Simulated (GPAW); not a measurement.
# C (P6_3/mmc) in GPAW: a series of runs

One crystal, C, is run at these levels: r2SCAN, PBE; tasks: electron localisation function, single point.

The COD entry that gives the cell may itself be a prediction, so a difference from it is no test against experiment.

Everything below comes from runs of GPAW 26.7.0. Logs are shortened: lines on timing, memory, paths and dates and some standing lists are left out, and cuts for length are marked. The log counts tension as positive stress, the text compression.

### 1 The crystal as given

The structure is hexagonal, space group P6_3/mmc (No. 194). Conventional cell: a = 2.522 Å, b = 2.522 Å, c = 8.237 Å, α = 90.00°, β = 90.00°, γ = 120.00°. C (site symmetry 3m) has 4 C at 1.54 Å as nearest neighbours. C (site symmetry 3m) is surrounded by 4 C at 1.54 Å.

This is a hexagonal form of diamond, not graphite.

### 2 Electron localisation function, r2SCAN

Input file run.py:

```python
from ase.dft.bandgap import bandgap
from ase.io import read, write
from ase.units import Bohr, GPa
from gpaw import GPAW, PW
from gpaw.elf import elf_from_dft_calculation

atoms = read('C.xyz')

calc = GPAW(mode=PW(800),
            xc='MGGA_X_R2SCAN+MGGA_C_R2SCAN',
            kpts={'size': (12, 12, 4), 'gamma': True},
            occupations={'name': 'fermi-dirac', 'width': 0.05},
            nbands=32,
            convergence={'density': 1e-05, 'energy': 1e-05},
            mixer={'backend': 'msr1', 'beta': 0.15},
            maxiter=150,
            txt='gpaw.txt')
atoms.calc = calc
energy = atoms.get_potential_energy()
forces = atoms.get_forces()
stress = atoms.get_stress()
calc.write('gs.gpw')
write('result.traj', atoms)
print(f'Energy: {energy:.6f} eV')
print('Forces (eV/A):')
print(forces.round(4))
print('Stress (GPa):', (stress / GPa).round(3))
print('Fermi level:', round(calc.get_fermi_level(), 4), 'eV')
print(f'Gap: {bandgap(calc)[0]:.4f} eV, direct: {bandgap(calc, direct=True)[0]:.4f} eV')

# fields on the real-space grid
write('density.cube', atoms, data=calc.get_pseudo_density() * Bohr**3)
write('potential.cube', atoms, data=calc.get_electrostatic_potential())
write('elf.cube', atoms, data=elf_from_dft_calculation(calc).data)
```

Input file C.xyz:

```xyz
8
Lattice="2.5221000000 0.0000000000 0.0000000000 -1.2610500000 2.1842026709 0.0000000000 0.0000000000 0.0000000000 8.2371000000" Properties=species:S:1:pos:R:3 pbc="T T T"
C      1.2610500001      0.7280675569      6.9500531250
C     -0.0000000001      1.4561351140      2.8315031250
C      1.2610500001      0.7280675569      5.4055968750
C     -0.0000000001      1.4561351140      1.2870468750
C      0.0000000000      0.0000000000      7.4648718750
C      0.0000000000      0.0000000000      3.3463218750
C      0.0000000000      0.0000000000      4.8907781250
C      0.0000000000      0.0000000000      0.7722281250
```

Potentials or basis: GPAW PAW data sets (gpaw-data 1.2.1), pw.

Command:

```console
OMP_NUM_THREADS=1 python run.py
```

gpaw.txt:

```text
__  _  _
 | _ |_)|_||  |
 |__||  | ||/\| - 26.7.0

Input parameters:
  mode=PW(ecut=800.0),
  convergence={'density': 1e-05, 'energy': 1e-05},
  kpts=MonkhorstPack(size=(12, 12, 4), gamma=True),
  maxiter=150,
  mixer=MSR1(name='msr1', nmaxold=10, beta=0.15, reg=0.005, gb_scale=1.0, max_A=0.75, trust_scale=1.0, soft_lim=4.0, hard_lim=6.0, weight=20.0, sigma=0.015, g_ss=None),
  nbands=32,
  occupations=Occupations(name='fermi-dirac', width=0.05),
  xc=XC(name='MGGA_X_R2SCAN+MGGA_C_R2SCAN')

Diagonalizing LCAO Hamiltonian
Converting LCAO to pw mode

       C
           C
           C
       C

       CC

        C
       C

Atoms  # Å, Bohr magnetons
|   | symbol |         x |        y |        z |    initial magnetic moments |
|---|--------|-----------|----------|----------|-----------------------------|
| 0 |      C |  1.261050 | 0.728068 | 6.950053 | ( 0.0000,  0.0000,  0.0000) |
| 1 |      C | -0.000000 | 1.456135 | 2.831503 | ( 0.0000,  0.0000,  0.0000) |
| 2 |      C |  1.261050 | 0.728068 | 5.405597 | ( 0.0000,  0.0000,  0.0000) |
| 3 |      C | -0.000000 | 1.456135 | 1.287047 | ( 0.0000,  0.0000,  0.0000) |
| 4 |      C |  0.000000 | 0.000000 | 7.464872 | ( 0.0000,  0.0000,  0.0000) |
| 5 |      C |  0.000000 | 0.000000 | 3.346322 | ( 0.0000,  0.0000,  0.0000) |
| 6 |      C |  0.000000 | 0.000000 | 4.890778 | ( 0.0000,  0.0000,  0.0000) |
| 7 |      C |  0.000000 | 0.000000 | 0.772228 | ( 0.0000,  0.0000,  0.0000) |

Unit cell  # Å
| periodic |         x |        y |        z |  lengths |     angles |
|----------|-----------|----------|----------|----------|------------|
|      yes |  2.522100 | 0.000000 | 0.000000 | 2.522100 |  90.000000 |
|      yes | -1.261050 | 2.184203 | 0.000000 | 2.522100 |  90.000000 |
|      yes |  0.000000 | 0.000000 | 8.237100 | 8.237100 | 120.000000 |

Number of symmetries: 12
Symmetry operations  # r_c * U_cc + t_c -> r_c
|    | kind |            matrix            |
|----|------|------------------------------|
|  0 |  σ   |  1, 1, 0,  0,-1, 0,  0, 0, 1 |
|  1 |  S6  |  1, 1, 0, -1, 0, 0,  0, 0,-1 |
|  2 |  E   |  1, 0, 0,  0, 1, 0,  0, 0, 1 |
|  3 |  C2  |  1, 0, 0, -1,-1, 0,  0, 0,-1 |
|  4 |  C2  |  0, 1, 0,  1, 0, 0,  0, 0,-1 |
|  5 |  C3  |  0, 1, 0, -1,-1, 0,  0, 0, 1 |
|  6 |  S6  |  0,-1, 0,  1, 1, 0,  0, 0,-1 |
|  7 |  σ   |  0,-1, 0, -1, 0, 0,  0, 0, 1 |
|  8 |  σ   | -1, 0, 0,  1, 1, 0,  0, 0, 1 |
|  9 |  i   | -1, 0, 0,  0,-1, 0,  0, 0,-1 |
| 10 |  C3  | -1,-1, 0,  1, 0, 0,  0, 0, 1 |
| 11 |  C2  | -1,-1, 0,  0, 1, 0,  0, 0,-1 |

BZ-sampling:
  Number of BZ points: 576
  Number of IBZ points: 69

  Monkhorst-Pack size: [12, 12, 4]
  Monkhorst-Pack shift: [0.041666666666666664, 0.041666666666666664, 0.125]

K-points  # in reciprocal-cell coordinates
|     |                                coordinates |     weight |
|-----|--------------------------------------------|------------|
|   0 | ( -0.00000000,  -0.00000000,   0.00000000) | 0.00173611 |
|   1 | ( -0.00000000,  -0.00000000,   0.25000000) | 0.00347222 |
|   2 | ( -0.00000000,  -0.00000000,   0.50000000) | 0.00173611 |
|   3 | (  0.08333333,  -0.00000000,  -0.25000000) | 0.01041667 |
|   4 | (  0.08333333,  -0.00000000,   0.00000000) | 0.01041667 |
|   5 | (  0.08333333,  -0.00000000,   0.25000000) | 0.01041667 |
|   6 | (  0.08333333,  -0.00000000,   0.50000000) | 0.01041667 |
|   7 | (  0.16666667,  -0.08333333,   0.00000000) | 0.01041667 |
|   8 | (  0.16666667,  -0.08333333,   0.25000000) | 0.02083333 |
|   9 | (  0.16666667,  -0.08333333,   0.50000000) | 0.01041667 |
| ... |                                            |            |
|  68 | (  0.50000000,   0.50000000,   0.50000000) | 0.00520833 |

Plane wave coefficients: 2353
Cutoff: 800.0 eV

Spin-components: 1 (collinear spins)
Bands:           32
Projectors:      40
Spin-degeneracy: 2
Datatype:        complex128

Parallelization:
  kpt:    1
  domain: 1
  band:   1

Density:
  Valence electrons: 32.0
  Components: 1
  Grid points: [18 18 54]
  Charge: 0.0  # |e|

Potential:
  Grid points: [18 18 54]

species:
  C:
    name:    Carbon
    Z:       6.0
    valence: 4
    core:    2
    charge:  0.0  # [|e|]
    compensation charges:
      type: gauss
      rc: 0.20  # [Å]
      lmax: 2
    cutoffs:
      filter: 1.14  # [Å]
      core: 1.14  # [Å]
    projectors
    | kind |    occ | energy [eV] | rcut [Å] |
    |------|--------|-------------|----------|
    |   2s |  2.000 |     -13.751 |    0.635 |
    |   2p |  2.000 |      -5.284 |    0.635 |
    |    s |        |      13.461 |    0.635 |
    |    p |        |      21.927 |    0.635 |
    |    d |        |       0.000 |    0.635 |

    Using partial waves for C as LCAO basis

Reference energy: -8221.024924  # eV

eigensolver:
  PPCG
  Converge bands: occupied
  niter=2

density mixing:
  MSR1-Mixer
  Pratt-step length: 0.15
  Maximum mixing coefficient: 0.75
  Old densities: 10
  SVD Regularization: 0.005
  Good broyden scale: 1.0
  Trust region scale: 1.0
  Backstep threshold: 4.0
  History deletion threshold: 6.0
  Fourier metric: weight=20.0, sigma=0.015

occupation numbers:
  Fermi-Dirac:
    width: 0.0500  # eV

poisson solver:
  ecut: 6400.0  # eV

xc functional:
  name: MGGA_X_R2SCAN+MGGA_C_R2SCAN with 2 nearest neighbor stencil

convergence criteria:
- Maximum integral of absolute [dens]ity change: 1e-05 electrons / valence electron
- Maximum [total energy] change in last 3 cyles: 1e-05 eV / valence electron
- Maximum integral of absolute [eigenst]ate change: 4e-08 eV^2 / valence electron
maximum number of iterations: 150

SCF iterations
|iter     | |      energy | eigst |  dens |
|---------|-|-------------|-------|-------|
|iter:   1| |  -86.709980 | +0.11 |       |
|iter:   2| |  -79.340789 | -1.37 | -0.83 |
|iter:   3| |  -78.620304 | -1.36 | -0.90 |
|iter:   4| |  -78.637315 | -3.20 | -1.70 |
|iter:   5| |  -78.639206 | -4.42 | -2.22 |
|iter:   6| |  -78.639213 | -6.19 | -3.62 |
|iter:   7| |  -78.639213c| -7.26 | -4.05 |
|iter:   8| |  -78.639213c| -7.96c| -4.33 |
|iter:   9| |  -78.639213c| -8.89c| -5.68c|

Converged in 9 steps
Energy contributions relative to reference atoms: (reference = -8221.024924)

Energy contributions:
  Kinetic:          58.369817
  Coulomb:         -54.785899
  Zero:              0.127067
  External:          0.000000
  Xc:              -82.350198
  Entropy:          -0.000000
  Spinorbit:         0.000000
  ----------------------------
  Free energy:     -78.639213
  Extrapolated:    -78.639213

dipole moment: (-9.990190, -17.303516, 0.000015)  # |e|*Ang

Fermi level: 13.096
Eigenvalues  # (at kpt = [-0.000, -0.000, 0.000])
| band index |      eig [eV] | occ [0-2] |
|------------|---------------|-----------|
|          0 |       -10.656 |     2.000 |
|        ... |               |           |
|          8 |         8.960 |     2.000 |
|          9 |        10.092 |     2.000 |
|         10 |        10.092 |     2.000 |
|         11 |        10.332 |     2.000 |
|         12 |        10.332 |     2.000 |
|         13 |        11.944 |     2.000 |
[... 8 lines left out ...]
|         22 |        20.548 |     0.000 |
|         23 |        20.548 |     0.000 |
|        ... |               |           |
|         31 |        30.399 |     0.000 |

Gap: 4.637 eV
Transition (v -> c):
  (s=0, k=0, n=15, [-0.00, -0.00, 0.00]) -> (s=0, k=45, n=16, [0.42, -0.00, 0.00])
Direct/indirect transitions are different
Direct gap: 5.439 eV
Transition at: (s=0, k=0, n=15, [-0.00, -0.00, 0.00])

Forces  # eV/Ang
|        x |        y |        z |
|----------|----------|----------|
| -0.00000 | -0.00000 |  0.33006 |  # C    0
|  0.00000 | -0.00000 |  0.33006 |  # C    1
| -0.00000 |  0.00000 | -0.33006 |  # C    2
|  0.00000 |  0.00000 | -0.33006 |  # C    3
|  0.00000 | -0.00000 |  0.36141 |  # C    4
| -0.00000 | -0.00000 |  0.36141 |  # C    5
|  0.00000 |  0.00000 | -0.36141 |  # C    6
| -0.00000 |  0.00000 | -0.36141 |  # C    7

Stress tensor  # eV/Ang^3
|        x |        y |         z |
|----------|----------|-----------|
| 0.043281 | 0.000000 |  0.000000 |
| 0.000000 | 0.043281 |  0.000000 |
| 0.000000 | 0.000000 | -0.038622 |

# Writing to gs.gpw (mode='')
```

Wall time 5.1 min (1 thread of Arm Neoverse V1, shared host); peak memory 0.3 GiB.

What came out:

* Free energy: -78.6392 eV
* Pressure: -2.6 GPa
* Largest force: 0.361 eV/Å
* Band gap on the k mesh: 4.64 eV, indirect (least direct gap 5.44 eV)

Forces in eV/Å, atoms in the order of the input:
```
C    0.000  0.000  0.330
C    0.000  0.000  0.330
C    0.000  0.000 -0.330
C    0.000  0.000 -0.330
C    0.000  0.000  0.361
C    0.000  0.000  0.361
C    0.000  0.000 -0.361
C    0.000  0.000 -0.361
```

Stress tensor (GPa, compression positive):
```
-6.93  0.00  0.00
 0.00 -6.93  0.00
 0.00  0.00  6.19
```

Caveat: the PAW data sets were made with another functional, which shifts forces and pressure a little. r2SCAN opens gaps a little over a GGA but as a rule still falls short of measured ones.

### 3 Single point, PBE

Input file run.py:

```python
from ase.dft.bandgap import bandgap
from ase.io import write
from ase.spacegroup import crystal
from ase.units import GPa
from gpaw import GPAW, PW

# C 4f
# C 4e
atoms = crystal(['C', 'C'],
                basis=[[0.6666666667, 0.3333333333, 0.84375],
                       [0.0, 0.0, 0.90625]],
                spacegroup=194, setting=1,  # P6_3/mmc
                cellpar=[2.5221, 2.5221, 8.2371, 90.0, 90.0, 120.0],
                primitive_cell=True)

calc = GPAW(mode=PW(300),
            xc='PBE',
            kpts={'size': (7, 7, 2), 'gamma': True},
            occupations={'name': 'fermi-dirac', 'width': 0.05},
            nbands=32,
            convergence={'density': 1e-05, 'energy': 1e-05},
            maxiter=80,
            txt='gpaw.txt')
atoms.calc = calc
energy = atoms.get_potential_energy()
forces = atoms.get_forces()
stress = atoms.get_stress()
calc.write('gs.gpw')
write('result.traj', atoms)
print(f'Energy: {energy:.6f} eV')
print('Forces (eV/A):')
print(forces.round(4))
print('Stress (GPa):', (stress / GPa).round(3))
print('Fermi level:', round(calc.get_fermi_level(), 4), 'eV')
print(f'Gap: {bandgap(calc)[0]:.4f} eV, direct: {bandgap(calc, direct=True)[0]:.4f} eV')
```

Potentials or basis: GPAW PAW data sets (gpaw-data 1.2.1), pw.

Command:

```console
OMP_NUM_THREADS=1 python run.py
```

gpaw.txt:

```text
__  _  _
 | _ |_)|_||  |
 |__||  | ||/\| - 26.7.0

Input parameters:
  mode=PW(ecut=300.0),
  convergence={'density': 1e-05, 'energy': 1e-05},
  kpts=MonkhorstPack(size=(7, 7, 2), gamma=True),
  maxiter=80,
  nbands=32,
  occupations=Occupations(name='fermi-dirac', width=0.05),
  xc=XC(name='PBE')

Diagonalizing LCAO Hamiltonian
Converting LCAO to pw mode

       C
           C
           C
       C

       CC

        C
       C

Atoms  # Å, Bohr magnetons
|   | symbol |         x |        y |        z |    initial magnetic moments |
|---|--------|-----------|----------|----------|-----------------------------|
| 0 |      C |  1.261050 | 0.728068 | 6.950053 | ( 0.0000,  0.0000,  0.0000) |
| 1 |      C | -0.000000 | 1.456135 | 2.831503 | ( 0.0000,  0.0000,  0.0000) |
| 2 |      C | -0.000000 | 1.456135 | 1.287047 | ( 0.0000,  0.0000,  0.0000) |
| 3 |      C |  1.261050 | 0.728068 | 5.405597 | ( 0.0000,  0.0000,  0.0000) |
| 4 |      C |  0.000000 | 0.000000 | 7.464872 | ( 0.0000,  0.0000,  0.0000) |
| 5 |      C |  0.000000 | 0.000000 | 3.346322 | ( 0.0000,  0.0000,  0.0000) |
| 6 |      C |  0.000000 | 0.000000 | 0.772228 | ( 0.0000,  0.0000,  0.0000) |
| 7 |      C |  0.000000 | 0.000000 | 4.890778 | ( 0.0000,  0.0000,  0.0000) |

Unit cell  # Å
| periodic |         x |        y |        z |  lengths |     angles |
|----------|-----------|----------|----------|----------|------------|
|      yes |  2.522100 | 0.000000 | 0.000000 | 2.522100 |  90.000000 |
|      yes | -1.261050 | 2.184203 | 0.000000 | 2.522100 |  90.000000 |
|      yes |  0.000000 | 0.000000 | 8.237100 | 8.237100 | 120.000000 |

Number of symmetries: 12
Symmetry operations  # r_c * U_cc + t_c -> r_c
[... 127 lines left out ...]
|iter:   4| |  -68.182038 | -2.80 | -1.50 |
|iter:   5| |  -68.183292 | -4.92 | -2.29 |
|iter:   6| |  -68.183294 | -5.91 | -3.30 |
|iter:   7| |  -68.183286c| -6.75 | -3.66 |
|iter:   8| |  -68.183287c| -8.37c| -4.17 |
|iter:   9| |  -68.183287c| -8.08c| -4.96 |
|iter:  10| |  -68.183287c| -8.87c| -5.35c|

Converged in 10 steps
Energy contributions relative to reference atoms: (reference = -8221.024924)

Energy contributions:
  Kinetic:          46.649034
  Coulomb:         -40.365905
  Zero:              0.511562
  External:          0.000000
  Xc:              -74.977978
  Entropy:          -0.000000
  Spinorbit:         0.000000
  ----------------------------
  Free energy:     -68.183287
  Extrapolated:    -68.183287

dipole moment: (-10.031462, -17.375002, 0.000015)  # |e|*Ang

Fermi level: 14.146
Eigenvalues  # (at kpt = [0.000, 0.000, 0.000])
| band index |      eig [eV] | occ [0-2] |
|------------|---------------|-----------|
|          0 |        -9.457 |     2.000 |
|        ... |               |           |
|          8 |         9.295 |     2.000 |
|          9 |        10.407 |     2.000 |
|         10 |        10.408 |     2.000 |
|         11 |        10.571 |     2.000 |
|         12 |        10.571 |     2.000 |
|         13 |        12.160 |     2.000 |
[... 8 lines left out ...]
|         22 |        20.384 |     0.000 |
|         23 |        20.443 |     0.000 |
|        ... |               |           |
|         31 |        29.915 |     0.000 |

Gap: 4.262 eV
Transition (v -> c):
  (s=0, k=0, n=15, [0.00, 0.00, 0.00]) -> (s=0, k=10, n=16, [0.43, 0.00, 0.00])
Direct/indirect transitions are different
Direct gap: 5.305 eV
Transition at: (s=0, k=0, n=15, [0.00, 0.00, 0.00])

Forces  # eV/Ang
|        x |        y |        z |
|----------|----------|----------|
|  0.00000 | -0.00000 |  0.32210 |  # C    0
| -0.00000 |  0.00000 |  0.33031 |  # C    1
|  0.00000 |  0.00000 | -0.32210 |  # C    2
|  0.00000 | -0.00000 | -0.33031 |  # C    3
| -0.00000 |  0.00000 |  0.29943 |  # C    4
|  0.00000 | -0.00000 |  0.28496 |  # C    5
|  0.00000 | -0.00000 | -0.29943 |  # C    6
|  0.00000 |  0.00000 | -0.28496 |  # C    7

Stress tensor  # eV/Ang^3
|         x |         y |        z |
|-----------|-----------|----------|
|  0.341243 | -0.000000 | 0.000000 |
| -0.000000 |  0.341243 | 0.000000 |
|  0.000000 |  0.000000 | 0.261433 |

# Writing to gs.gpw (mode='')
```

Run time: 9 s. Hardware: 1 thread of Arm Neoverse V2, shared host; peak memory 0.14 GiB.

These settings aren't checked as converged: the numbers below hold their error.

What came out:

```yaml
Free_energy: -68.1833 eV
Pressure: -50.4 GPa
Largest_force: 0.330 eV/Å
Band_gap_on_the_k_mesh: 4.26 eV, indirect (least direct gap 5.31 eV)
```

Caveat: the k mesh is coarse; the cutoff is short for stress and forces, so pressures can be off by a GPa or more; the pressure on the cell as given is tens of GPa; an odd mesh through Γ misses points on the zone boundary, where band edges often lie.
